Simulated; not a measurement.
# What moves the field gradients of Pb2CCl2O3?

Cell of run 1: a structure deposited in the COD, its atoms then relaxed with PBE in this cell.

Space group P4/mbm (No. 127); a = 8.1600, c = 8.8830 Å.

| site | Wyckoff | site symmetry | x | y | z |
| --- | --- | --- | --- | --- | --- |
| Pb | 8k | ..m | 0.1666 | 0.6666 | 0.2624 |
| C | 4g | m.2m | 0.3218 | 0.8218 | 0.0000 |
| Cl13 | 4e | 4.. | 0.0000 | 0.0000 | 0.2511 |
| Cl17 | 4h | m.2m | 0.3538 | 0.8538 | 0.5000 |
| O21 | 4g | m.2m | 0.2084 | 0.7084 | 0.0000 |
| O25 | 8k | ..m | 0.3723 | 0.8723 | 0.1292 |

One atom of each set is listed.

All runs are DFT with the program (plane waves and PAW, scalar-relativistic unless spin–orbit coupling is named, Γ-centred meshes, Fermi–Dirac smearing where given) in this cell.

Run 1: PBE, atoms relaxed; 420 eV, 3×3×3 k-points, smearing 0.02 eV.
Run 2: r2SCAN, at the relaxed atoms; 500 eV, 3×3×3 k-points, smearing 0.02 eV.
Run 3: PBE with spin–orbit coupling, at the relaxed atoms; 420 eV, 3×3×3 k-points, smearing 0.02 eV.

Question: What does each run give, and what moves the gradients most?

Answer: 

```
run   Pb V_zz (η)   C V_zz (η)  Cl13 V_zz (η)  O21 V_zz (η)  O25 V_zz (η)
  1  -20.2 (0.23)  2.35 (0.12)   -9.66 (0.00)   9.88 (0.14)  11.62 (0.89)
  2  -20.5 (0.21)  2.87 (0.13)   -8.64 (0.00)  10.40 (0.18)  12.14 (0.88)
  3  -20.5 (0.23)  2.34 (0.14)  -10.07 (0.00)   9.73 (0.06)  11.54 (0.89)
```

V_zz in 10²¹ V/m²; 5 of the 6 sets of like atoms are followed. Against run 1, the gradient tensors on these sites move by at most 1.02 in run 2 (Cl13), 0.47 in run 3 (O21). Taken one at a time, the functional (r2SCAN with its higher cutoff) moves the tensors on these sites by up to 1.02 (largest principal value of the change, on Cl13), spin–orbit coupling by 0.47 (O21).

In run 2 the atoms aren't at the calculated equilibrium (largest force 0.48 eV/Å).

Run times: 3 timed runs behind this (inputs of 32 atoms) took 2.3 to 22 min of wall time each, on one thread of Arm Neoverse V1. Launch command: `dft run input.yaml --threads 1 --pin off --max-ram 3072MiB --backend cpu --events-out ev --progress --plain --runs-dir out`. The hosts were shared, and the program was a development build.
